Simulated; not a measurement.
## From band curvature to drive current

Plane-wave DFT, PBE, scalar-relativistic PAW potentials, cutoff 420 eV, no spin-orbit coupling; no spin polarisation. Relaxed crystals whose conduction band edge is a single valley at Γ; masses by central differences along the Cartesian axes of the standard setting. A star marks a structure that wasn't matched here to a measured phase, so it may never have been made and needn't be stable; unstarred phases aren't always the most stable ones.

```csv
crystal,gap (eV),gap kind,m_x,m_y,m_z (mₑ)
ZnSe (F-43m),1.15,direct,0.0906,0.0906,0.0906
InP (P6_3mc)*,0.50,direct,0.0468,0.0469,0.0439
AlN (P6_3mc),4.03,direct,0.296,0.296,0.282
ZnS (F-43m),2.02,direct,0.168,0.168,0.168
Ga₂O₃ (C2/m),2.01,indirect,0.22,0.231,0.211
```

Task: Take a film 5 nm thick, normal along z, current along x, at 300 K. Work out the injection velocity, the density-of-states capacitance and the confinement shift.

Result: For a non-degenerate gas v_T = √(2k_BT/πm_x) = 5.38×10⁶ cm/s ÷ √(m_x/mₑ); one valley with both spins has C_Q = e²√(m_x m_y)/πħ² = 66.9 μF/cm² × √(m_x m_y)/mₑ; hard walls lift the first subband by ħ²π²/(2m_z t²) = 376 meV nm² ÷ (t² m_z/mₑ).
```tsv
crystal	v_T (10⁷ cm/s)	C_Q (μF/cm²)	shift (meV)
ZnSe (F-43m)	1.79	6.1	166
InP (P6_3mc)*	2.49	3.1	343
AlN (P6_3mc)	0.99	19.8	53
ZnS (F-43m)	1.31	11.2	90
Ga₂O₃ (C2/m)	1.15	15.1	71
```

Task: With a gate oxide of 1 nm equivalent thickness (3.45 μF/cm²), which gives the most current per gate overdrive in the ballistic limit?

Result: The gate capacitance is the series value C_G = 1/(1/C_ox + 1/C_Q), and the current goes as C_G v_T: InP (P6_3mc)* 1.00, ZnSe (F-43m) 0.96, ZnS (F-43m) 0.85, Ga₂O₃ (C2/m) 0.79, AlN (P6_3mc) 0.71 (relative). For an isotropic mass C_G v_T peaks where C_Q = C_ox, at about 0.05 mₑ. This measure doesn't part those within 10 % of the top value: InP (P6_3mc)*, ZnSe (F-43m). C_Q is the degenerate value and v_T the non-degenerate one; at high drain bias only forward-going states fill, which halves C_Q, while degeneracy raises the velocity, so values within about 10 % of each other aren't ranked. Scattering and the charge centroid are left out, and so are side valleys, which confinement lifts less and can make the lowest. Members with gaps over 3 eV here are hard to dope and contact. Where the shift is over a third of the gap (InP (P6_3mc)*) the band isn't parabolic that far up, so the true shift is smaller and the mass larger. Semilocal functionals give gaps too small and so, as a rule, masses too light.

Cost: about 12 core-minutes for the runs cited, on Arm Neoverse V1, AMD EPYC 9R14 (Zen 4), Arm Neoverse V2 and other processors (shared hosts).